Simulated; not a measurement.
# Hg3S2F2: a single-point run

The task is a single point on Hg3S2F2 that gives the gradients at the nuclei.

Program: an electronic-structure code. Level of theory: DFT, PBE, plane-wave PAW, default files, scalar-relativistic. These are calculated values, not measurements.

1 further run of the same task is left out (it didn't finish).

## (1) Starting point

Symmetry: I2_13, No. 199, cubic system. Conventional cell: a = 8.191 Å, b = 8.191 Å, c = 8.191 Å, α = 90.00°, β = 90.00°, γ = 90.00°. Around Hg (site symmetry 2) lie 2 S at 2.41 Å and 2 F at 2.59 Å. Around S (site symmetry 3) lie 3 Hg at 2.41 Å. F (site symmetry 3) has 3 Hg at 2.59 Å as nearest neighbours.

Structure file:

```cif
data_structure
_symmetry_space_group_name_H-M 'I2_13'
_symmetry_Int_Tables_number 199
_cell_length_a 8.1908
_cell_length_b 8.1908
_cell_length_c 8.1908
_cell_angle_alpha 90.000
_cell_angle_beta 90.000
_cell_angle_gamma 90.000
_cell_volume 549.51
loop_
_atom_site_label
_atom_site_type_symbol
_atom_site_symmetry_multiplicity
_atom_site_Wyckoff_symbol
_atom_site_fract_x
_atom_site_fract_y
_atom_site_fract_z
_atom_site_occupancy
Hg1 Hg 12 b 0.00000 0.75000 0.17096 1
S1 S 8 a 0.21096 0.71096 0.78904 1
F1 F 8 a 0.96808 0.46808 0.03192 1
```

## (2) The calculation

The input, input.yaml:

```yaml
crystal:
  lattice:
    - [-4.0953796453, 4.0953796453, 4.0953796453]
    - [4.0953796453, -4.0953796453, 4.0953796453]
    - [4.0953796453, 4.0953796453, -4.0953796453]
  atoms:
    - { symbol: Hg, position: [0.92096125, 0.17096125, 0.75] }
    - { symbol: Hg, position: [0.25, 0.57903875, 0.32903875] }
    - { symbol: Hg, position: [0.32903875, 0.25, 0.57903875] }
    - { symbol: Hg, position: [0.75, 0.92096125, 0.17096125] }
    - { symbol: Hg, position: [0.17096125, 0.75, 0.92096125] }
    - { symbol: Hg, position: [0.57903875, 0.32903875, 0.25] }
    - { symbol: S, position: [0.5, 0.0, 0.92191798] }
    - { symbol: S, position: [0.0, 0.92191798, 0.5] }
    - { symbol: S, position: [0.57808202, 0.57808202, 0.57808202] }
    - { symbol: S, position: [0.92191798, 0.5, 0.0] }
    - { symbol: F, position: [0.5, 0.0, 0.436168] }
    - { symbol: F, position: [0.0, 0.436168, 0.5] }
    - { symbol: F, position: [0.436168, 0.5, 0.0] }
    - { symbol: F, position: [0.063832, 0.063832, 0.063832] }
kpoints:
  mp_grid: { grid: [4, 4, 4] }
scf:
  occupations: { method: fermi_dirac, width: 0.02 }
  max_iter: 100
hamiltonian:
  xc: pbe
  pseudopotentials: { kind: paw }
output:
  forces: true
  stress: true
  populations: true
  efg:
    quadrupole_moments_barn: { Hg: 0.387, S: -0.0694 }
    contact_densities: true
basis:
  ecutrho_ratio: 1
```

On the command line:

```
$ dft run input.yaml --threads 1 --pin off --max-ram 2560MiB --backend cpu --events-out ev --progress --plain --runs-dir out
```

Q: Will this input give a usable result? If not, why, and what should change?

The run converged and reported no error, with warnings (cutoff below recommended, gradients without spin orbit). Its log warns: «basis.ecutrho_ratio = 1 (ecutrho = 420 eV) is below the records' recommended 1680 eV»

Look at the input: basis.ecutrho_ratio is 1. The grid or cutoff for the density and potential is too coarse for the wavefunction basis: a density holds Fourier components up to twice the waves' wavevector.

The test: delete basis.ecutrho_ratio (the default then holds).

Two timed runs behind this (inputs of 14 atoms) took 14 s of wall time each, on one thread of Intel Xeon Platinum 8488C (Sapphire Rapids). The hosts were shared, so the times are rough. The program was a development build.
